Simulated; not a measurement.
## Compressing Ti2Ga: a fit and a missing row

Ti2Ga, P6_3/mmc, a = 4.475 Å, c = 5.386 Å. The structure is a COD entry; whether it is the stable form wasn't checked. The program: PBEsol, PAW, 420 eV, Γ-centred 12×12×8 mesh on 6 atoms, Gaussian smearing 0.10 eV; no spin polarisation. Shape and atoms are relaxed at each volume; pressure is positive in compression.

```tsv
V (Å³/atom)	P (GPa)
13.700	21.54
14.167	?
14.634	9.16
15.101	4.24
15.568	0.00
16.035	-3.63
16.502	-6.75
17.125	-10.23
```

**Question.** Take V0 = 15.568 Å³/atom, fit the third-order Birch–Murnaghan form to the other rows, and predict the missing pressure.

**Answer.** With the Eulerian strain f = ½[(V0/V)^(2/3) − 1] and y = P/[3f(1 + 2f)^(5/2)], the form is the line y = B0 + 1.5 B0 (B0′ − 4) f. Rows (f, y): 0.04448, 130.4; 0.02105, 130.8; 0.01026, 130.9; -0.00976, 130.2; -0.01905, 130.2; -0.03079, 129.8. Means f = 0.002698, y = 130.38; Σ(Δf)² = 0.003889, ΣΔfΔy = 0.03806; the slope is their ratio. y = 130.4 + 9.785 f GPa, so B0 = 130.4 GPa and B0′ = 4 + 2 × (9.785)/(3 × 130.4) = 4.05. At V = 14.167, f = 0.03244, y = 130.72 and P = 14.89 GPa. The run gave 14.89 GPa, the same to the digits shown.

Wall times with 6 atoms in the input, where recorded: PBEsol fixed-volume relaxation (7 runs), 68 s to 2 min each; PBEsol cell relaxation, 4 min. They ran on one thread of Arm Neoverse V1. Each time covers all that its run computed. The hosts were shared, so the times are rough. The program was a development build.
